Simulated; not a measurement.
This run on MgPd needs a look.

input.yaml

```yaml
crystal:
  lattice:
    - [3.16, 0.0, 0.0]
    - [0.0, 3.16, 0.0]
    - [0.0, 0.0, 3.16]
  atoms:
    - { symbol: Pd, position: [0.5, 0.5, 0.5] }
    - { symbol: Mg, position: [0.0, 0.0, 0.0] }
hamiltonian:
  xc: pbe
  pseudopotentials: { kind: paw }
kpoints:
  mp_grid: { grid: [0, 8, 8] }
scf:
  occupations: { method: fermi_dirac, width: 0.05 }
  max_iter: 75
output:
  forces: true
  stress: true
  eigenvalues: true
relax:
  f_tol: 0.01
  max_steps: 40
  cell: { stress_tol: 0.05 }
```

Potentials or basis: built-in PAW.

Launch:

```bash
$ dft run input.yaml --threads 2 --pin off --max-ram 5632MiB --backend cpu --events-out ev --progress --plain --runs-dir out
```

Output:

```text
Error: invalid value for `kpoints.mp_grid.grid`: each dimension must be in 1..=255
```

Question: What happened, and what is wrong with the input?

Answer: The input was rejected before any iteration. The input holds a flaw that was put in on purpose: a mesh with a zero or a mesh and a spacing (kpoints.mp_grid.grid = [0, 8, 8]).
